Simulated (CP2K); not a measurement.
A run of CP2K 2026.2 is set up as follows.

The input ga2o3_scf.inp:

```
&GLOBAL
  PROJECT ga2o3_scf
  RUN_TYPE ENERGY_FORCE
  PRINT_LEVEL LOW
&END GLOBAL
&FORCE_EVAL
  METHOD QS
  STRESS_TENSOR ANALYTICAL
  &DFT
    BASIS_SET_FILE_NAME BASIS_MOLOPT_UZH
    POTENTIAL_FILE_NAME POTENTIAL_UZH
    &MGRID
      CUTOFF 600
      REL_CUTOFF 60
      NGRIDS 5
    &END MGRID
    &QS
      METHOD GPW
      EPS_DEFAULT 1.0E-10
    &END QS
    &KPOINTS
      SCHEME MONKHORST-PACK 5 5 5
      GAMMA_CENTERED T
      SYMMETRY T
      SYMMETRY_BACKEND SPGLIB
    &END KPOINTS
    &SCF
      SCF_GUESS ATOMIC
      EPS_SCF 1.0E-6
      MAX_SCF 100
      ADDED_MOS 26
      CHOLESKY OFF
      EPS_EIGVAL 1.0E-7
      &DIAGONALIZATION ON
        ALGORITHM STANDARD
      &END DIAGONALIZATION
      &MIXING ON
        METHOD BROYDEN_MIXING
        ALPHA 0.4
        BETA 1.5
        NBUFFER 8
      &END MIXING
      &SMEAR ON
        METHOD FERMI_DIRAC
        ELECTRONIC_TEMPERATURE [K] 580.226
      &END SMEAR
    &END SCF
    &XC
      &XC_FUNCTIONAL PBE
      &END XC_FUNCTIONAL
      &VDW_POTENTIAL
        POTENTIAL_TYPE PAIR_POTENTIAL
        &PAIR_POTENTIAL
          TYPE DFTD3
          REFERENCE_FUNCTIONAL PBE
          PARAMETER_FILE_NAME dftd3.dat
          R_CUTOFF 20
        &END PAIR_POTENTIAL
      &END VDW_POTENTIAL
    &END XC
    &PRINT
      &KPOINTS ON
      &END KPOINTS
      &MULLIKEN ON
      &END MULLIKEN
      &MO ON
        ENERGIES T
        OCCUPATION_NUMBERS T
        &EACH
          QS_SCF 0
        &END EACH
        ADD_LAST NUMERIC
      &END MO
    &END PRINT
  &END DFT
  &SUBSYS
    &CELL
      A 5.3220887298 0.0000000000 0.0000000000
      B 2.9897995917 4.4029225351 0.0000000000
      C 2.9897995946 1.5837383157 4.1082234316
      PERIODIC XYZ
    &END CELL
    &COORD
      Ga  4.1558115902 2.3296277550 1.7826653305
      Ga  1.6414805878 1.0864952690 0.5381237805
      Ga  7.3114796203 3.9028478381 2.4927994401
      Ga  9.4779463397 5.1581937331 3.5512340729
      O   6.6236429758 4.5391323051 1.0671798491
      O   5.8765531882 3.8219535264 3.6940100787
      O   7.4679121681 1.7797855612 2.3635388321
      O   4.8854434965 1.2193238741 3.1306365818
      O   5.3470318069 1.9181859354 0.1207385915
      O   3.7211378070 4.1777584566 1.8001906009
    &END COORD
    &KIND Ga
      BASIS_SET DZVP-MOLOPT-PBE-GTH-q13
      POTENTIAL GTH-PBE-q13
    &END KIND
    &KIND O
      BASIS_SET DZVP-MOLOPT-PBE-GTH-q6
      POTENTIAL GTH-PBE-q6
    &END KIND
    &PRINT
      &ATOMIC_COORDINATES ON
      &END ATOMIC_COORDINATES
      &CELL ON
      &END CELL
      &SYMMETRY ON
      &END SYMMETRY
    &END PRINT
  &END SUBSYS
  &PRINT
    &FORCES ON
    &END FORCES
    &STRESS_TENSOR ON
    &END STRESS_TENSOR
  &END PRINT
&END FORCE_EVAL
```

Potentials or basis: POTENTIAL_UZH Ga GTH-PBE-q13, O GTH-PBE-q6; DZVP-MOLOPT-PBE-GTH basis.

The run is started by

```console
$ OMP_NUM_THREADS=1 mpirun -n 2 cp2k.psmp -i ga2o3_scf.inp -o ga2o3_scf.out
```

Question: What does it give for the largest force?

Answer: 6.929 eV/Å.

Question: What does it give for the pressure?

Answer: 21.3 GPa.

Question: Estimate the band gap on the k mesh.

Answer: 1.75 eV, direct.

Question: What does it give for the Mulliken charges?

Answer: Ga +1.07, +1.08, +1.01, +1.04; O -0.66, -0.74, -0.76, -0.62, -0.72, -0.69 e.

Stress tensor (GPa, compression positive):
```
27.20 -6.69  7.35
-6.69 18.08 -3.76
 7.35 -3.76 18.60
```

Caveat: the basis of atomic orbitals isn't converged, which shifts pressures, moduli and gaps; forces of over 1 eV/Å show positions far from the minimum, so gaps and moduli don't describe the material at rest.

Cost: a run of the PBE+D3 single point behind this (10 atoms in its input) took 2 min (wall time) on 2 MPI ranks of Arm Neoverse V2. The host was shared with other jobs, which can slow a run.
